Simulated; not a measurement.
## Which way does CaS + InSe ⇌ CaSe + InS run?

Plane-wave DFT with scalar-relativistic PAW potentials, cutoff 420 eV, Γ-centred meshes chosen by cell and gap, Gaussian smearing with energies taken to zero width. Every cell was relaxed (cell and atoms) in a run of its own, within the symmetry of its start. Functional: PBE.

Total energies hold large constants for each element; a whole number of eV per atom of each element is taken off below, which cancels in a balanced reaction.

```tsv
compound	lowest structure computed	structures tried	V (Å³/atom)	gap on mesh (eV)	E (eV per formula unit, common shift removed)
CaS	Fm-3m	4	23.29	2.38	-4.2621
InSe	P6_3/mmc	7	33.32	0.70	-0.9757
CaSe	Fm-3m	4	26.44	2.08	-4.0030
InS	Pnnm	6	26.08	1.50	-0.9355
```

Work out the reaction energy at 0 K.

ΔE = E(CaSe) + E(InS) − E(CaS) − E(InSe) = 0.299 eV, or 29 kJ per mole of reaction (75 meV/atom). The left side is lower: Ca takes S and In takes Se. All four are computed as solids; where they are solids at ordinary conditions entropy changes little. A lower structure that wasn't tried would shift the value, and mixed crystals may lie lower than either side.

Each cell of InSe holds layers, and where no dispersion correction was added their binding is poorly described.

Cost: 4 timed runs behind this (PBE cell relaxation; inputs of 2 to 8 atoms) took 2.5 s to 8.6 min of wall time each, on 1 to 2 threads of various AMD EPYC, Arm Neoverse and Intel Xeon processors. The hosts were shared with other jobs. The program was a development build.
